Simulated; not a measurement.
# Cu2O (Cuprite) (Pn-3m): a series of runs

Runs on Cu2O (Cuprite). Level: PBEsol. Tasks: single point, equation of state.

Everything below comes from runs of the program. Logs are shortened: lines on timing, memory, paths and dates and some standing lists are left out, and cuts for length are marked.

**What was measured.**

From “Phonons, Nature of Bonding and Their Relation to Anomalous Thermal Expansion Behavior of M2O (M=Au, Ag, Cu)”, 2013, arxiv:1311.4701, for a bulk crystal of Cu2O: bulk modulus 112 GPa.

The runs below are set against these values where they give the same quantity.

**1. The crystal as given**

Symmetry: Pn-3m, No. 224, cubic system. The conventional cell has a = 4.260 Å, b = 4.260 Å, c = 4.260 Å, α = 90.00°, β = 90.00°, γ = 90.00°. Cu (site symmetry -3m) is surrounded by 2 O at 1.84 Å. O (site symmetry -43m) has 4 Cu at 1.84 Å as nearest neighbours.

**2. Single point, PBEsol, 12.11 Å³/atom (volume scaled by 0.94)**

input.yaml reads:

```yaml
crystal:
  lattice:
    - [4.1730368231, 0.0, 0.0]
    - [0.0, 4.1730368231, 0.0]
    - [0.0, 0.0, 4.1730368231]
  atoms:
    - { symbol: Cu, position: [0.75, 0.25, 0.75] }
    - { symbol: Cu, position: [0.75, 0.75, 0.25] }
    - { symbol: Cu, position: [0.25, 0.75, 0.75] }
    - { symbol: Cu, position: [0.25, 0.25, 0.25] }
    - { symbol: O, position: [0.5, 0.5, 0.5] }
    - { symbol: O, position: [0.0, 0.0, 0.0] }
hamiltonian:
  xc: pbesol
  pseudopotentials: { kind: paw }
kpoints:
  mp_grid: { grid: [6, 6, 6] }
scf:
  occupations: { method: fermi_dirac, width: 0.05 }
output:
  forces: true
  stress: true
  eigenvalues: true
```

Potentials or basis: built-in PAW.

Command:

```bash
dft run input.yaml --threads 2 --pin off --max-ram 5632MiB --backend cpu --events-out ev --progress --plain --runs-dir out
```

Standard output:

```text
Warning: RAYON_NUM_THREADS=2 ignored (pool sized by the plan → 2); use --threads N
Engine: dft, x86_64-unknown-linux-gnu
Pseudopotentials: kind: paw
Pseudopotential: Cu, paw, valence charge 19, recommended cutoff 420 eV (normal), Cu.paw
Pseudopotential: O, paw, valence charge 6, recommended cutoff 420 eV (normal), O.paw
Functional definition: PBEsol
  exchange = pbesol_x
  correlation = pbesol_c
Crystal: 6 atoms, lattice volume = 72.670 Å³
Basis set: ecut = 420 eV, 1365 PW (Γ), exchange–correlation on 60×60×60 points (8 copies of the dense FFT grid, shifted against one another)
Bands: 53, of which v1, the nominal top of the filled ones, is band 44 counted from 1 (43 counted from 0)
Symmetry: 48 space group operations
Space group: Pn-3m (ITA 224), of the structure as read, at distance tolerance 4.2e-5 Å
k-points: 20 of 216
Non-local potential: Cu, projectors of the file, l = 0: 3, l = 1: 2, l = 2: 3, l = 3: 1
Non-local potential: O, projectors of the file, l = 0: 2, l = 1: 2, l = 2: 1
PAW form: soft (Blöchl's): semilocal exchange-correlation on the pseudo side does not see the compensation charge
PAW frozen core: Cu, regenerated for the run's functional, and the local potential with it (the file was generated under x = pbe(κ = 0.804, μ = 0.2195149727645171), c = pbe(β = 0.06672455060314922))
PAW frozen core: O, regenerated for the run's functional, and the local potential with it (the file was generated under x = pbe(κ = 0.804, μ = 0.2195149727645171), c = pbe(β = 0.06672455060314922))
PAW one-centre angular grid: Cu, 590 points (default); XC on 64 Gauss nodes
PAW one-centre angular grid: O, 110 points (default); XC on 64 Gauss nodes
Initial density: superposition of atomic densities (neutral atoms: chi_scale 0, normalization atom), corrected by the library's trained network
Initial wavefunctions: pseudopotential atomic-orbital guess
Functional: x = pbesol(κ = 0.804, μ = 0.12345679012345678), c = pbesol(β = 0.046)
SCF iter   1: F=—  HF=-27473.952634 eV  |F-HF|=—  |Δ(HF+E_count)|=         —  Δρ=2.03e-2  dr2=1.95e-1  ethr=1.77e-3  ⟨swp⟩=6.2  Hψ=3816  notcnv=0  defer=3
preconditioner: auto → Resta (q_TF=auto, 2.817 Å⁻¹)  ε∞=11.0  [insulator: Δε(μ)=0.644 eV  Ē_g=10.328 eV  σ=0.050 eV  W_gap=1.00  n_scr=26 (ndim 8)  ℏωp=32.6 eV  f_vac=0.015  D(μ)=0.00/eV (n_scr^D=0)  ε∞_Penn≈11.0]
SCF iter   2: F=—  HF=-27473.919214 eV  |F-HF|=—  |Δ(HF+E_count)|=   3.34e-2  Δρ=9.57e-3  dr2=3.48e-2  ethr=2.22e-4  ⟨swp⟩=2.2  Hψ=1881  notcnv=0  defer=54
SCF iter   3: F=—  HF=-27473.906012 eV  |F-HF|=—  |Δ(HF+E_count)|=   1.32e-2  Δρ=4.16e-3  dr2=8.38e-3  ethr=3.96e-5  ⟨swp⟩=2.0  Hψ=1932  notcnv=0  defer=34
automatic band count: iteration 3 solves 52 bands in place of 53: the levels show a gap, and the empty bands left out lie too high to hold charge; the band table lists the bands solved (type scf.n_extra_bands for more)
SCF iter   4: F=—  HF=-27473.904676 eV  |F-HF|=—  |Δ(HF+E_count)|=   1.34e-3  Δρ=1.49e-3  dr2=1.36e-3  ethr=9.53e-6  ⟨swp⟩=1.8  Hψ=1165  notcnv=0  defer=34
SCF iter   5: F=—  HF=-27473.904463 eV  |F-HF|=—  |Δ(HF+E_count)|=   2.13e-4  Δρ=4.01e-4  dr2=7.09e-5  ethr=1.55e-6  ⟨swp⟩=2.0  Hψ=1296  notcnv=0  defer=34
SCF iter   6: F=—  HF=-27473.904410 eV  |F-HF|=—  |Δ(HF+E_count)|=   5.34e-5  Δρ=1.15e-4  dr2=7.24e-6  ethr=8.05e-8  ⟨swp⟩=2.0  Hψ=1522  notcnv=0  defer=34
SCF iter   7: F=—  HF=-27473.904409 eV  |F-HF|=—  |Δ(HF+E_count)|=   5.15e-7  Δρ=4.18e-5  dr2=9.58e-7  ethr=8.22e-9  ⟨swp⟩=1.2  Hψ=1077  notcnv=0  defer=34
SCF iter   8: F=-27473.904409 eV  HF=-27473.904409 eV  |F-HF|=5.41e-9  |Δ(HF+E_count)|=   7.19e-8  Δρ=3.46e-6  dr2=7.49e-9  ethr=1.14e-10  ⟨swp⟩=6.2  Hψ=4136  notcnv=0
SCF 1 converged in 8 iterations: F = -27473.904409 eV  dr2 = 7.49e-9
SCF converged after 8 iterations
Free energy (F): -27473.904409 eV
Harris-Foulkes:  -27473.904409 eV  (|F-HF|=5.41e-9)
Internal energy: -27473.904380 eV  (E = F + TS)
E sigma→0 (E₀):  -27473.904395 eV
Entropy (-TS):   -0.000030 eV (-0.005 meV/atom)
Fermi energy:    12.313003 eV
--- Per-component energies (eV) ---
  E_band       = -1763.986279
  E_kinetic    = 1547.814593
  E_local      = -19298.297332  (includes V_loc(G=0)·N_el)
  E_nonlocal   = 1681.531633
  E_hartree    = 8416.854665
  E_xc         = -496.188743
  E_vxc        = -641.207225  (∫ρ·V_xc dr)
  E_paw        = -6820.974715  (= ΣΔE_a)
  E_vpaw       = -1887.555294  (= ΣTr[D̂ρ^β])
  E_aug_tail   = 0.006142  (compensation charges beyond the density's cutoff)
  E_ewald      = -12505.546007
  E_core_change = 0.895385  (= ΣΔE_core)
  E_smearing   = -0.000030  (= −TS)
  E_closure    = 0.000000  (closes the sum)
  Σ components = -27473.904409   (vs F -27473.904409, Δ=0.00e0)
--- Forces (eV/Å), atoms counted from 1 ---
  atom   1  Cu     0.00000000    -0.00000000     0.00000000
  atom   2  Cu     0.00000000    -0.00000000    -0.00000000
  atom   3  Cu     0.00000000    -0.00000000    -0.00000000
  atom   4  Cu     0.00000000    -0.00000000     0.00000000
  atom   5  O      0.00000000    -0.00000000     0.00000000
  atom   6  O      0.00000000    -0.00000000     0.00000000
  max |Σ_I F_I| component: 8.10e-18 eV/Å
--- Stress (GPa, compression-positive) ---
        5.045733       0.000000       0.000000
        0.000000       5.045733       0.000000
        0.000000       0.000000       5.045733
  P = ⅓ Tr σ = 5.0457 GPa (50.457 kbar)
--- Band table (eV; the first three rows and the last of 20) ---
  k-point 0: bands = ["-100.0259", "-100.0236", "-100.0236", "-100.0236", "-57.7612", "-57.7416", "-57.7416", "-57.7416", "-57.4902", "-57.4902", "-57.4798", "-57.4798", "-57.4798", "-57.4754", "-57.4754", "-57.4754", "-8.7354", "-7.8314", "4.0427", "4.0427", "4.0427", "6.5949", "6.7126", "6.7126", "6.7126", "8.5912", "8.5912", "8.7233", "8.7233", "8.7233", "9.7315", "9.7315", "9.8522", "9.8522", "9.8522", "10.0138", "10.0138", "10.0138", "10.2429", "10.2429", "10.2429", "11.9437", "11.9437", "11.9437", "12.5923", "12.8664", "12.8664", "20.1833", "20.1833", "20.1833", "21.3593", "21.3593"]
  k-point 1: bands = ["-100.0257", "-100.0238", "-100.0237", "-100.0237", "-57.7599", "-57.7429", "-57.7416", "-57.7416", "-57.4895", "-57.4892", "-57.4805", "-57.4796", "-57.4796", "-57.4764", "-57.4756", "-57.4756", "-8.6751", "-7.8916", "4.1228", "4.1541", "4.1541", "6.0615", "6.4186", "6.4186", "7.0875", "8.6445", "8.7232", "8.7733", "8.9453", "8.9453", "9.7156", "9.7534", "9.7854", "9.8927", "9.8927", "9.8995", "10.0766", "10.0766", "10.0871", "10.2152", "10.2152", "10.9165", "11.8674", "11.8674", "12.8356", "13.3518", "13.9793", "19.6546", "19.9841", "20.0338", "20.0338", "20.7497"]
  k-point 2: bands = ["-100.0254", "-100.0242", "-100.0237", "-100.0237", "-57.7564", "-57.7465", "-57.7416", "-57.7416", "-57.4876", "-57.4865", "-57.4824", "-57.4791", "-57.4791", "-57.4791", "-57.4762", "-57.4762", "-8.5096", "-8.0568", "4.3712", "4.4559", "4.4559", "5.3884", "5.8477", "5.8477", "7.5511", "8.6094", "8.8085", "9.0853", "9.3107", "9.3107", "9.4860", "9.5805", "9.6782", "9.8135", "9.8381", "9.8381", "9.9855", "9.9929", "10.1308", "10.1308", "10.4033", "10.4033", "11.6622", "11.6622", "13.4954", "14.5137", "14.7388", "17.9378", "19.7411", "19.7411", "19.7796", "19.9509"]
  k-point 19: bands = ["-100.0244", "-100.0241", "-100.0241", "-100.0241", "-57.7620", "-57.7415", "-57.7415", "-57.7415", "-57.4892", "-57.4892", "-57.4892", "-57.4759", "-57.4759", "-57.4756", "-57.4756", "-57.4756", "-8.5197", "-7.9261", "4.1621", "4.1621", "4.1621", "5.7257", "5.7257", "5.7257", "8.3591", "8.3591", "8.3591", "9.1458", "9.1458", "9.4242", "9.4242", "9.4242", "9.7958", "9.7958", "9.7958", "10.0280", "10.0280", "10.0280", "10.1828", "10.1828", "10.8760", "11.3229", "11.3229", "11.3229", "14.2110", "14.2110", "14.2110", "17.0041", "17.0041", "17.0041", "19.0287", "20.2129"]
```

Wall time 2.4 s (2 threads of Intel Xeon Platinum 8375C at 2.90GHz (Ice Lake), shared host); peak memory 0.43 GiB.

Results:

| Quantity | Value |
| --- | --- |
| Free energy | -27473.9044 eV |
| Pressure | 5.0 GPa |
| Band gap on the k mesh | 0.65 eV, direct |

Caveat: the pressure holds a Pulay correction of +0.4 GPa for the finite cutoff; the PAW data sets come from PBE, with cores solved anew for the run's functional, which leaves a small shift of forces and pressure.

**3. Single point, PBEsol, 12.37 Å³/atom (volume scaled by 0.96)**

Changes to input.yaml since step 2:

```diff
@@ -2,5 +2,5 @@
   lattice:
-    - [4.1730368231, 0.0, 0.0]
-    - [0.0, 4.1730368231, 0.0]
-    - [0.0, 0.0, 4.1730368231]
+    - [4.2024253747, 0.0, 0.0]
+    - [0.0, 4.2024253747, 0.0]
+    - [0.0, 0.0, 4.2024253747]
   atoms:
```

Potentials or basis: built-in PAW.

Command:

```bash
dft run input.yaml --threads 2 --pin off --max-ram 5632MiB --backend cpu --events-out ev --progress --plain --runs-dir out
```

It took 2.3 s on 2 threads of Intel Xeon Platinum 8375C at 2.90GHz (Ice Lake), shared host; peak memory 0.45 GiB.

Results (log left out):

```yaml
Free_energy: -27473.9376 eV
Pressure: 2.0 GPa
Band_gap_on_the_k_mesh: 0.60 eV, direct
```

Caveat: the pressure holds a Pulay correction of +0.4 GPa for the finite cutoff; the PAW data sets come from PBE, with cores solved anew for the run's functional, which leaves a small shift of forces and pressure.

**4. Single point, PBEsol, 12.63 Å³/atom (volume scaled by 0.98)**

Changes to input.yaml since step 3:

```diff
@@ -2,5 +2,5 @@
   lattice:
-    - [4.2024253747, 0.0, 0.0]
-    - [0.0, 4.2024253747, 0.0]
-    - [0.0, 0.0, 4.2024253747]
+    - [4.2314085345, 0.0, 0.0]
+    - [0.0, 4.2314085345, 0.0]
+    - [0.0, 0.0, 4.2314085345]
   atoms:
@@ -23 +23,5 @@
   eigenvalues: true
+  write_density: true
+  write_potential: true
+  elf: true
+  volumetric_format: npy
```

Command:

```bash
dft run input.yaml --threads 2 --pin off --max-ram 5632MiB --backend cpu --events-out ev --progress --plain --runs-dir out
```

It took 3 s on 2 threads of Intel Xeon Platinum 8375C at 2.90GHz (Ice Lake), shared host; peak memory 0.45 GiB.

It converged, with:

```
Free energy            : -27473.9427 eV
Pressure               : -0.8 GPa
Band gap on the k mesh : 0.55 eV, direct
```

Caveat: the pressure holds a Pulay correction of +0.4 GPa for the finite cutoff; the PAW data sets come from PBE, with cores solved anew for the run's functional, which leaves a small shift of forces and pressure.

**5. Single point, PBEsol, 12.88 Å³/atom**

Changes to input.yaml since step 4:

```diff
@@ -2,5 +2,5 @@
   lattice:
-    - [4.2314085345, 0.0, 0.0]
-    - [0.0, 4.2314085345, 0.0]
-    - [0.0, 0.0, 4.2314085345]
+    - [4.26, 0.0, 0.0]
+    - [0.0, 4.26, 0.0]
+    - [0.0, 0.0, 4.26]
   atoms:
@@ -23,5 +23 @@
   eigenvalues: true
-  write_density: true
-  write_potential: true
-  elf: true
-  volumetric_format: npy
```

Command:

```bash
dft run input.yaml --threads 2 --pin off --max-ram 5632MiB --backend cpu --events-out ev --progress --plain --runs-dir out
```

Run time: 2.5 s. Hardware: 2 threads of Intel Xeon Platinum 8375C at 2.90GHz (Ice Lake), shared host; peak memory 0.45 GiB.

The run converged. Its results:

| Quantity | Value |
| --- | --- |
| Free energy | -27473.9230 eV |
| Pressure | -3.2 GPa |
| Band gap on the k mesh | 0.50 eV, direct |

Caveat: the pressure holds a Pulay correction of +0.4 GPa for the finite cutoff; the PAW data sets come from PBE, with cores solved anew for the run's functional, which leaves a small shift of forces and pressure.

**6. Single point, PBEsol, 13.14 Å³/atom (volume scaled by 1.02)**

Changes to input.yaml since step 5:

```diff
@@ -2,5 +2,5 @@
   lattice:
-    - [4.26, 0.0, 0.0]
-    - [0.0, 4.26, 0.0]
-    - [0.0, 0.0, 4.26]
+    - [4.2882127427, 0.0, 0.0]
+    - [0.0, 4.2882127427, 0.0]
+    - [0.0, 0.0, 4.2882127427]
   atoms:
```

Potentials or basis: built-in PAW.

Command:

```bash
dft run input.yaml --threads 2 --pin off --max-ram 5632MiB --backend cpu --events-out ev --progress --plain --runs-dir out
```

It took 2.6 s on 2 threads of Intel Xeon Platinum 8375C at 2.90GHz (Ice Lake), shared host; peak memory 0.45 GiB.

It converged, with:

```
Free energy            : -27473.8807 eV
Pressure               : -5.4 GPa
Band gap on the k mesh : 0.45 eV, direct
```

Caveat: the pressure holds a Pulay correction of +0.4 GPa for the finite cutoff; the PAW data sets come from PBE, with cores solved anew for the run's functional, which leaves a small shift of forces and pressure.

**7. Single point, PBEsol, 13.40 Å³/atom (volume scaled by 1.04)**

Changes to input.yaml since step 6:

```diff
@@ -2,5 +2,5 @@
   lattice:
-    - [4.2882127427, 0.0, 0.0]
-    - [0.0, 4.2882127427, 0.0]
-    - [0.0, 0.0, 4.2882127427]
+    - [4.3160590603, 0.0, 0.0]
+    - [0.0, 4.3160590603, 0.0]
+    - [0.0, 0.0, 4.3160590603]
   atoms:
```

Command:

```bash
dft run input.yaml --threads 2 --pin off --max-ram 5632MiB --backend cpu --events-out ev --progress --plain --runs-dir out
```

It took 2.4 s on 2 threads of Intel Xeon Platinum 8375C at 2.90GHz (Ice Lake), shared host; peak memory 0.44 GiB.

It converged, with:

| Item | Value |
| --- | --- |
| Free energy | -27473.8189 eV |
| Pressure | -7.4 GPa |
| Band gap on the k mesh | 0.41 eV, direct |

Caveat: the pressure holds a Pulay correction of +0.4 GPa for the finite cutoff; the PAW data sets come from PBE, with cores solved anew for the run's functional, which leaves a small shift of forces and pressure.

**8. Single point, PBEsol, 13.66 Å³/atom (volume scaled by 1.06)**

Changes to input.yaml since step 7:

```diff
@@ -2,5 +2,5 @@
   lattice:
-    - [4.3160590603, 0.0, 0.0]
-    - [0.0, 4.3160590603, 0.0]
-    - [0.0, 0.0, 4.3160590603]
+    - [4.3435506235, 0.0, 0.0]
+    - [0.0, 4.3435506235, 0.0]
+    - [0.0, 0.0, 4.3435506235]
   atoms:
```

Command:

```bash
dft run input.yaml --threads 2 --pin off --max-ram 5632MiB --backend cpu --events-out ev --progress --plain --runs-dir out
```

It took 2.9 s on 2 threads of Intel Xeon Platinum 8375C at 2.90GHz (Ice Lake), shared host; peak memory 0.42 GiB.

The run converged. Its results:

```
Free energy            : -27473.7398 eV
Pressure               : -9.1 GPa
Band gap on the k mesh : 0.37 eV, direct
```

Caveat: the pressure holds a Pulay correction of +0.4 GPa for the finite cutoff; the PAW data sets come from PBE, with cores solved anew for the run's functional, which leaves a small shift of forces and pressure.

**9. Equation of state, PBEsol**

Potentials or basis: built-in PAW.

This step only gathers the single runs of the series.

Results:

* Equilibrium volume: 12.55 Å³/atom
* Bulk modulus: 131 GPa
* Pressure derivative of the bulk modulus: 4.8

Energy against volume, from the lowest point:
```
volume (Å³/atom)  energy (meV/atom)
          12.112               6.38
          12.369               0.85
          12.627               0.00
          12.885               3.28
          13.142              10.32
          13.400              20.62
          13.658              33.81
```

Caveat: the run has no spin polarisation.

**10. Against experiment**

Step 9. Against the measured bulk modulus of Cu2O, 112 GPa (quoted in “Phonons, Nature of Bonding and Their Relation to Anomalous Thermal Expansion Behavior of M2O (M=Au, Ag, Cu)”, 2013, arxiv:1311.4701), the calculated 131 GPa is off by +16.6 %. The fit is for a static lattice scaled at fixed shape and fixed fractional positions.
